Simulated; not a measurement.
# Epitaxial strain in P: moduli and critical thickness

Method: DFT PBEsol, scalar-relativistic, plane waves, PAW. Settings: 420 eV cutoff, 22×22×22 k-mesh, Gaussian smearing of 0.10 eV, no spin polarisation.

Reference structure (relaxed):

```
CELL_PARAMETERS angstrom
2.42161 0.00000 0.00000
0.00000 2.42161 0.00000
0.00000 0.00000 2.42161
ATOMIC_POSITIONS crystal
P 0.00000 0.00000 0.00000
```

The a-b plane is strained alike in both directions, as on a substrate, while c and the atoms relax within the symmetry that the strain leaves. Stress is positive in compression; energies are free energies at the smearing used, per atom. In a metal the modulus and the response of c depend on the k mesh and the smearing, and in simple metals such as Al they can be off by tens of per cent.

A cell with an odd number of electrons and no spin polarisation is a metal by construction and may be lower with spin.

```
strain (%) c (Å)  σ in plane (GPa)  ΔE (meV/atom)
      -3.0  2.4349             12.10          30.33
      -2.0  2.4287              7.78          13.20
      -1.0  2.4244              3.72           3.16
      +0.0  2.4216             -0.10           0.00
      +1.0  2.4179             -3.59           3.34
      +2.0  2.4143             -6.60          12.59
      +3.0  2.4107             -8.93          26.77
```

Problem. Get the biaxial modulus twice, from the stresses and from the energies of the innermost pair.

Solution. From stress: M = −Δσ/Δε = (3.72 − (-3.59)) / 0.020 = 366 GPa. Two in-plane directions each store σε/2, so the energy density is Mε²: M = (mean ΔE)/(V ε²) = 3.25 meV / (14.201 Å³ × 0.010²) × 0.16022 GPa Å³/meV = 367 GPa. The two agree.

Problem. How well does Mε², with M from the stresses, predict the outermost points?

Solution. 29.2 meV predicted against 30.3 computed at -3.0 %; 29.2 meV predicted against 26.8 computed at +3.0 %. The departures hold terms beyond second order and the noise of the energies.

Problem. How does c respond, and up to what thickness can a film with 1 % or 2 % misfit stay coherent on a thick substrate?

Solution. c answers with ε_c = −0.13 ε. In an isotropic solid that ratio is 2ν/(1 − ν), so ν = r/(2 + r) = 0.06. A film of thickness h stores Mε²h per area, 36.6 mJ/m² per nm at 1 %. The Matthews–Blakeslee balance for pure edge misfit dislocations, h = b/(8πf(1 + ν)) × (ln(h/b) + 1), with b taken as the in-plane vector a = 2.42 Å, solved by iteration, gives 3.3 nm at f = 1 % and 1.2 nm at 2 %. This is an isotropic estimate in which the moduli cancel; the real Burgers vector, glide system, anisotropy and slow kinetics can shift it by a factor of a few, mostly upward.

This simple cubic form isn't the element's structure at ambient conditions.

Cost: 7 runs of about 4.3 core-minutes in all, on Arm Neoverse V1 (shared hosts).

Simple cubic phosphorus resists in-plane strain strongly, yet its c axis hardly responds. This fits bonding by p orbitals that form σ links along three perpendicular axes: stretching the links in the plane changes those along c only weakly, because the coupling between the axes is small. The low effective Poisson ratio therefore probably reflects directional bonding, not a generally soft lattice.

The stress grows faster in compression than in tension, as expected when shorter bonds stiffen through stronger overlap and core repulsion. The energies show the same asymmetry at the two larger strains but reverse it at 1 %, where the small residual tension of the reference cell is enough to tip the balance.

The smooth curves support an elastic description of the imposed cubic phase and its tetragonal distortions, but not its persistence as a film. A half-filled p shell favours a Peierls-type distortion into short and long bonds, which a one-atom cell cannot show and which in-plane tension would probably encourage.
